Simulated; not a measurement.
Bulk crystal (WO$_{3}$) after relaxation:

```
CELL_PARAMETERS angstrom
3.82613 0.00000 0.00000
0.00000 3.82613 0.00000
0.00000 0.00000 3.82613
ATOMIC_POSITIONS crystal
W 0.00000 0.00000 0.00000
O 0.00000 0.00000 0.50000
O 0.00000 0.50000 0.00000
O 0.50000 0.00000 0.00000
```

Miller indices refer to the conventional cell of Pm-3m (No. 221), a = 3.826 Å, b = 3.826 Å, c = 3.826 Å, α = 90.00°, β = 90.00°, γ = 90.00°. The bulk's gap is 0.63 eV.

The (100) slab of 5 planes, 7.7 Å thick with 15 Å of vacuum as cut; outer planes WO2 (top) and WO2 (bottom).

Method: DFT PBE, scalar-relativistic, plane waves, PAW. Cutoff 420 eV; k points 7×7×1 on the computed 11-atom cell (Γ-centred); Gaussian smearing, width 0.05 eV; no spin polarisation. The cell repeats along c with a dipole correction in the vacuum.

The slab isn't stoichiometric (W3O8), so its surface energy depends on the chemical potentials; it is given with the excess atoms taken from the element's standard state, a limit at which the compound may itself be unstable, so the figure can be too low. This cut of an insulator is polar or leaves open shells, so the slab is metallic here; real surfaces compensate by reconstruction or adsorbates. The slab's middle planes relax by over 3 % too, so it holds no bulk-like region.

Results for the relaxed slab:

- Surface energy with the excess atoms taken from the elements: 0.27 J/m²
- Gap of the slab on the mesh: none (metal or semimetal)
- Work function: 3.47 eV

Relaxation lowers the energy by 0.897 J/m² a face; the largest move is 0.250 Å.

| plane (bottom to top) | atoms | spacing to next, bulk (Å) | relaxed (Å) | change (%) | rumpling (Å) |
| --- | --- | --- | --- | --- | --- |
| 1 | WO2 | 1.913 | 1.966 | +2.8 | 0.303 |
| 2 | O | 1.913 | 2.010 | +5.0 | 0.000 |
| 3 | WO2 | 1.913 | 2.010 | +5.0 | 0.000 |
| 4 | O | 1.913 | 1.966 | +2.8 | 0.000 |
| 5 | WO2 |  |  |  | 0.303 |

Spin-orbit coupling is left out, which matters for the bands of heavy elements. Spin polarisation was left out, and a magnetic state may lie lower. Gaps are read on the k points sampled, so a band crossing between them can be missed.

The reference crystal is a form of WO3, which isn't its usual structure.

Timing: 5 of the runs behind this took 3.5 s to 2.4 min of wall time each (median 24 s), on one thread of Arm Neoverse V2 or Intel Xeon at 2.7 GHz (where recorded). Among them: PBE cell relaxation (4 atoms), 14 s; PBE single point (11 atoms), 24 s; PBE relaxation (11 atoms), 2.4 min. Launch command of the longest: `dft run input.yaml --threads 1 --pin off --max-ram 2560MiB --backend cpu --events-out ev --progress --plain --runs-dir out`. This isn't a like-for-like benchmark. Some hosts were shared with other jobs. The program was a development build.
